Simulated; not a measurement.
How far is PAW off for BaSi?

```
Ba Si
1.0
     2.47550   -5.89350    0.00000
     2.47550    5.89350    0.00000
     0.00000    0.00000    4.01900
Ba Si
2 2
Direct
  0.14200 0.85800 0.25000
  0.85800 0.14200 0.75000
  0.44200 0.55800 0.25000
  0.55800 0.44200 0.75000
```

Atom numbers follow the list: Ba1, Ba2, Si3, Si4.

The cell is COD entry 1526652, as deposited and not checked against the literature; nothing was relaxed.

No spin–orbit coupling, which matters for the heavy atoms here.

All numbers are computed: DFT, PBE, PAW with the program's default frozen-core files, scalar-relativistic; DFT, PBE, all-electron PAW with datasets made for the crystal, scalar-relativistic; DFT, PBE, all-electron LAPW, scalar-relativistic.

For PAW: a Γ-centred 7×7×8 k mesh, Fermi–Dirac smearing of 0.08 eV, cutoff 420 eV, no spin polarisation. The crystal-made all-electron datasets (AE datasets) take a cutoff of 220 eV at this cell. LAPW targets a basis error of 1 meV/atom. The runs share mesh, smearing and spin set-up. Plane-wave (PAW) pressures include the program's estimate of the Pulay term.

Stress and pressure are positive in compression.

Levels count from the Fermi level.

```csv
quantity,PAW,AE datasets,LAPW
pressure (GPa),2.99,2.99,2.99
stress xx (GPa),2.60,2.59,2.59
stress yy (GPa),2.92,2.91,2.92
stress zz (GPa),3.46,3.46,3.46
"force on Ba1, y (eV/Å)",-0.053,-0.052,-0.052
"force on Si3, y (eV/Å)",0.147,0.147,0.147
highest filled level at Γ (eV),-0.749,-0.748,-0.748
lowest empty level at Γ (eV),1.371,1.371,1.371
highest filled level at T (eV),-1.337,-1.338,-1.338
lowest empty level at T (eV),0.789,0.789,0.789
highest filled level at Σ0 (eV),-0.928,-0.930,-0.930
lowest empty level at Σ0 (eV),0.758,0.758,0.758
```

PAW's pressure differs from the LAPW value by about 0.01 GPa or less.

Cost: 3 timed runs behind this (inputs of 4 atoms) took 39 to 94 s of wall time each, on one thread (processor not recorded). The program was a development build.
